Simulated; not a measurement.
## Energy landscape near a SnSeS structure

Theory: DFT PBE, scalar-relativistic, plane waves, PAW.

Plane waves to 420 eV, a k mesh through Γ of 9×9×4 on the computed 3-atom cell and Gaussian smearing (0.02 eV); no spin polarisation.

Reference cell:

```xyz
3
Lattice="3.7602 0.0000 0.0000 -1.8801 3.2564 0.0000 0.0000 0.0000 6.3640" Properties=species:S:1:pos:R:3 pbc="T T T"
Sn    0.0000    2.1710    0.0487
Se    0.0000    0.0000    4.8221
S     1.8801    1.0855    1.4933
```

Each variant moves atoms of this cell by the vectors given, if any (Å), and then applies a symmetric strain (tensor components, Cartesian axes). The reference cell isn't relaxed at this level. Energies are per atom at zero smearing, counted from the lowest variant. Pressure is positive in compression.

1. strain (xx yy zz yz xz xy, %) -1.96 -1.96 4.04 0.00 0.00 0.00; moves: Sn1 (0.000, 0.000, -0.073); Se2 (0.000, 0.000, 0.074); S3 (0.000, 0.000, -0.001)
2. strain (xx yy zz yz xz xy, %) 2.16 2.59 6.88 1.53 1.10 0.07; moves: Sn1 (-0.003, -0.007, 0.026); Se2 (0.022, -0.015, -0.008); S3 (-0.019, 0.022, -0.019)
3. strain (xx yy zz yz xz xy, %) -1.20 -4.98 -2.76 1.00 0.46 0.02; moves: Sn1 (-0.054, 0.079, -0.106); Se2 (0.238, -0.205, 0.132); S3 (-0.185, 0.126, -0.026)
4. strain (xx yy zz yz xz xy, %) -0.96 -0.96 -3.96 0.00 0.00 0.00; moves: Sn1 (0.000, 0.000, -0.042); Se2 (0.000, 0.000, 0.019); S3 (0.000, 0.000, 0.024)
5. no strain; moves: S3 (0.375, 0.000, 0.000)
6. strain (xx yy zz yz xz xy, %) -3.39 -4.50 -0.95 0.46 0.00 0.00; moves: Sn1 (0.000, 0.063, -0.202); Se2 (0.000, -0.025, 0.106); S3 (0.000, -0.038, 0.097)
7. strain (xx yy zz yz xz xy, %) 1.51 1.51 10.51 0.00 0.00 0.00; moves: Sn1 (0.000, 0.000, -0.079); Se2 (0.000, 0.000, 0.067); S3 (0.000, 0.000, 0.012)
8. no strain; moves: Se2 (0.045, 0.000, 0.000)

```csv
result,ΔE (meV/atom),P (GPa),largest force (eV/Å),gap on mesh (eV)
A,579.4,20.35,8.30,0.83
B,0.0,2.00,0.32,0.96
C,68.0,-3.39,1.74,0.72
D,413.9,14.24,6.25,0.49
E,53.0,6.73,1.64,1.24
F,81.5,3.84,1.82,0.74
G,33.5,-3.78,1.12,0.41
H,50.4,4.36,2.04,1.11
```

Problem. Which variant gave which result?

Solution. A is 3, B is 8, C is 7, D is 6, E is 4, F is 5, G is 2, H is 1.

An odd mesh misses points on the zone edge, so a gap read on it can be too wide. Each cell of SnSeS holds layers, and where no dispersion correction was added their binding is poorly described.

Timing: 8 timed runs behind this (PBE single point; inputs of 3 atoms) took 7.5 to 35 s of wall time each (median 26 s), on one thread (processor not recorded). The program was a development build.
